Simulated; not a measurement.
A 12-atom cell of SiO2 from a materials database, 12 atoms and 64 valence electrons in a cell of about 215 Å³, was run 9 times, each time on 1 × NVIDIA H100 80GB HBM3 with 2 threads of AMD EPYC 7R13 Processor (Zen 3) (shared host).

| run | k mesh | irreducible k | cutoff (eV) | plane waves | bands | SCF iterations | wall time | peak host memory (GiB) |
| --- | --- | --- | --- | --- | --- | --- | --- | --- |
| relaxation, PBE | 6×6×6 | 46 | 420 | 4315 | 44 | 50 | 11 s | 1.3 |
| relaxation, r2SCAN | 6×6×6 | 46 | 500 | 5451 | 44 | 36 | 12 s | 1.4 |
| bands, PBE | 6×6×6 | 46 | 420 | 4211 | 39 | 6 | 8.1 s | 1.3 |
| single point, r2SCAN | 6×6×6 | 46 | 500 | 5451 | 39 | 7 | 6.4 s | 1.6 |
| single point, HSE06 | 4×4×4 | 18 | 420 | 4211 | 39 | 13 | 70 s | 3.5 |
| field response, r2SCAN | 6×6×6 | 112 | 500 | 5451 | 44 | 10 | 2.2 min | 6.6 |
| relaxation, PBEsol | 6×6×6 | 46 | 420 | 4239 | 44 | 50 | 44 s | 1.3 |
| Γ phonons, PBEsol | 4×4×4 | 36 | 420 | 4239 | 44 | 10 | 36 s | 2.6 |
| single point, PBE0 | 4×4×4 | 18 | 420 | 4211 | 39 | 13 | 72 s | 3.5 |

The slowest run (field response, r2SCAN) took about 20 times as long as the quickest (single point, r2SCAN).
